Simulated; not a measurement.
**HgTe (P3_121)**

Method: DFT PBEsol+D3(BJ), scalar-relativistic, plane waves, PAW.

Settings: cutoff 420 eV, Γ-centred mesh 12×12×4 on the computed 6-atom cell, Gaussian smearing of 0.01 eV; no spin polarisation.

The structure is relaxed at this level of theory with its symmetry kept. This form isn't the usual stable structure of the compound.

```xyz
6
Lattice="4.3879 0.0000 0.0000 -2.1940 3.8000 0.0000 0.0000 0.0000 10.0288" Properties=species:S:1:pos:R:3 pbc="T T T"
Hg    0.7716    1.3364    0.0000
Hg   -1.4224    2.4636    6.6859
Hg    2.8447    0.0000    3.3429
Te    0.9612    1.6648    5.0144
Te   -1.2328    2.1352    1.6715
Te    2.4655    0.0000    8.3573
```

Q: Kohn–Sham band gap?

A: 0.19 eV, indirect from (-0.057, 0.000, -0.258) to M.

Q: Löwdin character of the top 1 eV of the valence band?

A: Te 5p 81 %, unprojected 6 %.

Q: Löwdin character of the lowest 1 eV of the conduction band?

A: Te 5p 53 %, Hg 6s 27 %, unprojected 15 %.

Q: Electron masses at the edge by Cartesian direction of the standard setting (m_e; degenerate bands sorted by energy; no spin-orbit coupling)?

A: x: 3.0; y: 0.27; z: 0.15.

Q: Hole masses at the edge by Cartesian direction of the standard setting (m_e; degenerate bands sorted by energy; no spin-orbit coupling)?

A: x: 0.48; y: 0.35; z: 1.2.

Q: Bader charges (e)?

A: Hg (3 in the cell) 0.05, Te (3 in the cell) -0.05.

Spin-orbit coupling is left out, which matters for the bands of heavy elements.

Cost: 3 runs of about 15 core-minutes in all, on Arm Neoverse V2 (shared hosts).